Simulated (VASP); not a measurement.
LaSe:

```
La Se
1.0
     0.00000    3.02400    3.02400
     3.02400    0.00000    3.02400
     3.02400    3.02400    0.00000
La Se
1 1
Direct
  0.00000 0.00000 0.00000
  0.50000 0.50000 0.50000
```

Base run:

- Program: VASP 6.6.1
- Functional: r2SCAN
- Potentials or basis: VASP PAW PBE potentials, release 64 (La, Se)
- Cutoff: 520 eV
- k mesh: 7 × 7 × 7
- Occupations: fermi-dirac, width 0.02 eV
- Spin: no spin polarisation

Its results: band gap on the k mesh none (metal or under the smearing width); pressure 2.1 GPa.

The run is repeated on the same cell with these changes: functional from r2SCAN to PBEsol; further incar settings from ALGO = Normal; EDIFF = 1e-06; NBANDS = 16 to ALGO = Normal; EDIFF = 1e-07; NBANDS = 16. What comes out?

Band gap on the k mesh none (metal or under the smearing width); pressure -1.0 GPa.

Caveats: the PAW data sets were made with another functional, which shifts forces and pressure a little.

Wall time of the runs with 2 atoms in the input: PBEsol single point, 38 s; r2SCAN single point, 85 s. They ran on one MPI rank of Intel Xeon Platinum 8375C (Ice Lake). Launch command: `mpirun -np 1 vasp_std > vasp.out`. This isn't a like-for-like benchmark. The hosts were shared with other jobs.
